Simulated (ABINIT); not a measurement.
A calculation with ABINIT 10.8.3 (patched build) of SnSb (native input, structure typed inline):

File run.abi:

```
# Pseudopotentials
pp_dirpath "./"
pseudos "Sb.GGA_PBE-JTH.xml, Sn.GGA_PBE-JTH.xml"

# Structure
acell 8.1911399043 8.1911399043 8.1911399043
rprim
     0.0000000000     0.7071067812     0.7071067812
     0.7071067812     0.0000000000     0.7071067812
     0.7071067812     0.7071067812     0.0000000000
ntypat 2
znucl 51 50
natom 2
typat 1 2
xcart
     5.7920105720     5.7920105720     5.7920105720
     0.0000000000     0.0000000000     0.0000000000

# Plane-wave basis
ecut 22.0
pawecutdg 44.0

# k points
kptopt 1
ngkpt 8 8 8
nshiftk 1
shiftk 0.0 0.0 0.0

# Exchange and correlation
ixc 11

# Bands and occupations
nband 19
occopt 3
tsmear 0.05 eV

# SCF cycle
nstep 100
tolvrs 1.0e-9

# Output
iomode 3
prtwf 0
prtden 0
prteig 0
prtebands 0
enunit 1
```

Potentials or basis: JTH PAW PBE v2.0.

The run is started by

```sh
$ abinit run.abi > log 2>&1
```

Measurements of this composition are mostly on another form, of space group No. 166.

Task: Write the same calculation in another form: ASE script, structure typed inline.

Result: As run:

run.py

```python
import json, os
import numpy as np
from ase.units import GPa
from ase.calculators.abinit import Abinit, AbinitProfile
from ase import Atoms

atoms = Atoms(['Sb', 'Sn'],
              cell=[[0.0, 3.065, 3.065], [3.065, 0.0, 3.065], [3.065, 3.065, 0.0]],
              scaled_positions=[[0.5, 0.5, 0.5], [0.0, 0.0, 0.0]],
              pbc=True)

profile = AbinitProfile(command='abinit', pp_paths=[os.path.abspath('pseudos')])
params = dict(
    pps='pawxml', xc='PBE',
    ecut=598.6505,
    pawecutdg=1197.301,
    kptopt=1,
    ngkpt=[8, 8, 8],
    nshiftk=1,
    shiftk=[0.0, 0.0, 0.0],
    ixc=11,
    nband=19,
    occopt=3,
    tsmear=0.05,
    nstep=100,
    tolvrs=1e-09,
    prtwf=0,
    prtden=0,
)

atoms.calc = Abinit(profile=profile, directory='run', **params)
energy = atoms.get_potential_energy()
forces = atoms.get_forces()
stress = atoms.get_stress()
print(f'energy {energy:.6f} eV')
print('forces (eV/A)')
print(np.round(forces, 5))
print('stress (GPa, Voigt, tension positive)', np.round(stress / GPa, 4))
json.dump(dict(energy=energy, forces=forces.tolist(), stress=stress.tolist(), cell=atoms.cell.tolist(), frac=atoms.get_scaled_positions(wrap=False).tolist()), open('results.json', 'w'))
```

Potentials or basis: JTH PAW PBE v2.0.

The run is started by

```sh
$ python run.py
```

Both were run:

|  | native input, structure typed inline | ASE script, structure typed inline |
| --- | --- | --- |
| Pressure | 1.6 GPa | 1.6 GPa |
| Band gap on the k mesh | none (metal or under the smearing width) | none (metal or under the smearing width) |
| Valence electrons inside the program's atomic spheres | Sb 12.44; Sn 11.87 | Sb 12.44; Sn 11.87 |

Keys that steer only the numerical path or the files written may differ.

Two timed runs behind this (PBE single point; inputs of 2 atoms) needed 39 s of wall time each, on one thread of Arm Neoverse V1. The hosts were shared with other jobs.
